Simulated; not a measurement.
The system is ZrSiTe.

```
Te Zr Si
1.0
     3.69000    0.00000    0.00000
     0.00000    3.69000    0.00000
     0.00000    0.00000    9.56000
Te Zr Si
2 2 2
Direct
  0.50000 0.00000 0.36000
  0.00000 0.50000 0.64000
  0.50000 0.00000 0.77000
  0.00000 0.50000 0.23000
  0.50000 0.50000 0.00000
  0.00000 0.00000 0.00000
```

Base run:

- Program: an electronic-structure code
- Functional: LDA
- Potentials or basis: built-in PAW
- Cutoff: 420 eV (not typed: the program's choice for these potentials)
- k mesh: 7 × 7 × 3
- Occupations: gaussian, width 0.1 eV
- Spin: no spin polarisation

Its results: band gap on the k mesh none (metal or under the smearing width); pressure -4.6 GPa; largest force 1.010 eV/Å.

**Question.** The run is repeated on the same cell with these changes: functional from LDA to RPBE. What comes out?

**Answer.** Band gap on the k mesh none (metal or under the smearing width); pressure 2.9 GPa; largest force 1.104 eV/Å.

RPBE binds less tightly than LDA, so the same cell stands under more pressure.

Caveats: the PAW data sets come from PBE, with cores solved anew for the run's functional, which leaves a small shift of forces and pressure; forces of over 1 eV/Å show positions far from the minimum, so gaps and moduli don't describe the material at rest.

Wall-clock times with 6 atoms in the input: RPBE single point, 4 s; LDA single point, 4 s. They ran on 2 threads of Arm Neoverse V1. Launch command: `dft run input.yaml --threads 2 --pin off --max-ram 5632MiB --backend cpu --events-out ev --progress --plain --runs-dir out`. This isn't a like-for-like benchmark. The hosts were shared, and the program was a development build.
